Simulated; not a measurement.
SnS (Pnma), random displacements

Theory: DFT PBEsol, scalar-relativistic, plane waves, PAW. Cutoff 420 eV, Γ-centred 4×8×6 k-points, Gaussian smearing of 0.05 eV. No spin polarisation. Energies are free energies at this smearing, counted from the undisturbed cell; pressure is positive in compression.

Reference structure (as given, not relaxed at this level):

```yaml
crystal:
  lattice:
    - [11.32000, 0.00000, 0.00000]
    - [0.00000, 4.05000, 0.00000]
    - [0.00000, 0.00000, 4.24200]
  atoms:
    - { symbol: Sn, position: [0.12200, 0.25000, 0.09810] }
    - { symbol: Sn, position: [0.37800, 0.75000, 0.59810] }
    - { symbol: Sn, position: [0.62200, 0.25000, 0.40190] }
    - { symbol: Sn, position: [0.87800, 0.75000, 0.90190] }
    - { symbol: S, position: [0.85070, 0.25000, 0.47900] }
    - { symbol: S, position: [0.64930, 0.75000, 0.97900] }
    - { symbol: S, position: [0.35070, 0.25000, 0.02100] }
    - { symbol: S, position: [0.14930, 0.75000, 0.52100] }
```

The atoms are displaced (Å, in the unstrained cell):

```csv
atom,ux,uy,uz
Sn1,-0.017,-0.048,0.062
Sn2,-0.036,0.031,-0.008
Sn3,0.032,0.040,0.033
Sn4,0.002,-0.005,-0.042
S5,-0.012,-0.050,-0.016
S6,0.002,0.052,0.000
S7,0.028,-0.023,-0.051
S8,0.002,0.003,0.022
```

Strain (Voigt, engineering shear): (-0.1026, -0.0171, 0.1072, -0.0419, 0.0392, -0.0175).

(1) What are the energy change, the stress and the forces?

Results:

(1) ΔE = 175.1 meV/atom; stress (xx, yy, zz, yz, xz, xy; compression positive) (17.16, -1.53, -3.93, 1.14, -0.76, 0.26) GPa; gap on the mesh 0.38 eV.
| atom | Fx (eV/Å) | Fy | Fz |
| --- | --- | --- | --- |
| Sn1 | -1.06 | 0.08 | 0.53 |
| Sn2 | 2.05 | -0.07 | 0.63 |
| Sn3 | -2.08 | 0.05 | -0.75 |
| Sn4 | 1.50 | -0.11 | -0.57 |
| S5 | 2.30 | -0.02 | 0.74 |
| S6 | -1.82 | -0.14 | 0.75 |
| S7 | 1.31 | 0.20 | -0.53 |
| S8 | -2.19 | 0.01 | -0.82 |

Run times: of two timed runs behind this (PBEsol single point; inputs of 8 atoms), the shorter needed 38 s of wall time and the longer 80 s, on 2 threads (processor not recorded). Launch command: `dft run input.yaml --threads 2 --pin off --max-ram 2560MiB --backend cpu --events-out ev --progress --plain --runs-dir out`. The program was a development build.
